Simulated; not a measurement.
Property card for MnAlGe

All numbers below come from DFT r2SCAN, scalar-relativistic, plane waves, PAW.

Plane waves to 500 eV, a k mesh through Γ of 10×10×6 on the computed 6-atom cell and Gaussian smearing (0.10 eV); collinear spin from starting moments 2.8 2.8 0 0 0 0 μB.

The structure is relaxed at this level of theory with its symmetry kept. Whether it is the stable form of this composition wasn't checked.

```yaml
crystal:
  lattice:
    - [3.85778, 0.00000, 0.00000]
    - [0.00000, 3.85778, 0.00000]
    - [0.00000, 0.00000, 5.98020]
  atoms:
    - { symbol: Mn, position: [0.00000, 0.00000, 0.00000] }
    - { symbol: Mn, position: [0.50000, 0.50000, 0.00000] }
    - { symbol: Al, position: [0.50000, 0.00000, 0.70020] }
    - { symbol: Al, position: [0.00000, 0.50000, 0.29980] }
    - { symbol: Ge, position: [0.50000, 0.00000, 0.28192] }
    - { symbol: Ge, position: [0.00000, 0.50000, 0.71808] }
```

Problem. Formation energy from the elements' standard states (uncorrected)?

Solution. -0.233 eV/atom.

Problem. Density of states at the Fermi level?

Solution. 1.83 states/eV per cell.

Problem. Löwdin character within 0.5 eV of the Fermi level?

Solution. Mn 3d 64 %, Ge 4p 17 %, Al 3p 11 %.

Problem. Bader charges (e)?

Solution. Mn (2 in the cell) -0.03, Al (2 in the cell) 1.53, Ge (2 in the cell) -1.50.

Problem. Total moment?

Solution. 4.73 μB per cell.

Problem. Site moments (μB; atoms counted from 1 over the whole cell)?

Solution. Mn (atom 1) 2.55, Mn (atom 2) 2.55, Al (atom 3) -0.06, Al (atom 4) -0.06, Ge (atom 5) -0.09, Ge (atom 6) -0.09.

The state reached may not be the lowest one.

Only this magnetic start was tried.

Cost: 7 runs of about 26 core-minutes in all, on Oxide Virtual Turin-like Processor (Zen 5) (shared hosts).